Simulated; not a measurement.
A crystal relaxed with r2SCAN in a plane-wave code has space group I4mm (No. 107) and a = 3.849 Å, c = 12.573 Å.

```
atom  site       x       y       z
  Sr    2a  0.5000  0.5000  0.1419
  Xx    2a  0.0000  0.0000  0.3583
  Ga    2a  0.0000  0.0000  0.0066
   O    4b  0.0000  0.5000  0.4950
   O    2a  0.5000  0.5000  0.3351
   O    2a  0.0000  0.0000  0.1681
```

r2SCAN gives an indirect gap of 3.75 eV, from S₀–Γ (0.54 of the way from S₀) to M; the least direct gap is 3.98 eV at M. With HSE06 the valence top lies at S₀–Γ (0.54 of the way from S₀) and the conduction bottom at M, 4.78 eV higher; the smallest vertical gap, at M, is 5.03 eV. Meshes: r2SCAN 10×10×10, HSE06 6×6×6.

**Question.** Which element is Xx?
A. La
B. Y
C. Lu
D. Sc

**Answer.** A. Xx is La: SrLaGaO4 (I4mm) from a database structure. Sr is surrounded by 9 O at 2.43–2.74 Å; La is surrounded by 9 O at 2.39–2.74 Å; Ga is surrounded by 6 O at 1.93–2.16 Å; O is surrounded by 2 Ga at 1.93 Å and 2 La at 2.58 Å and 2 Sr at 2.67 Å; O is surrounded by 1 Ga at 2.16 Å and 1 Sr at 2.43 Å and 4 La at 2.74 Å; O is surrounded by 1 Ga at 2.03 Å and 1 La at 2.39 Å and 4 Sr at 2.74 Å.

Calculated for a static, non-magnetic cell.

Spin-orbit coupling is left out.

Where an edge lies off the special points, it is a point of the mesh or the k point where a search put PBE's edge or least direct gap, reused for the other functionals, whose own edges may lie a little apart.

Time and hardware: 6 timed runs behind this (inputs of 7 atoms) took 17 s to 5 min of wall time each (median 70 s), on 4 threads of Arm Neoverse V2. Among them: PBE band structure, 17 s; r2SCAN single point, 23 s; PBE relaxation, 51 s; r2SCAN relaxation, 89 s; HSE06 single point, 5 min. Each time covers all that its run computed. The hosts were shared, and the program was a development build.
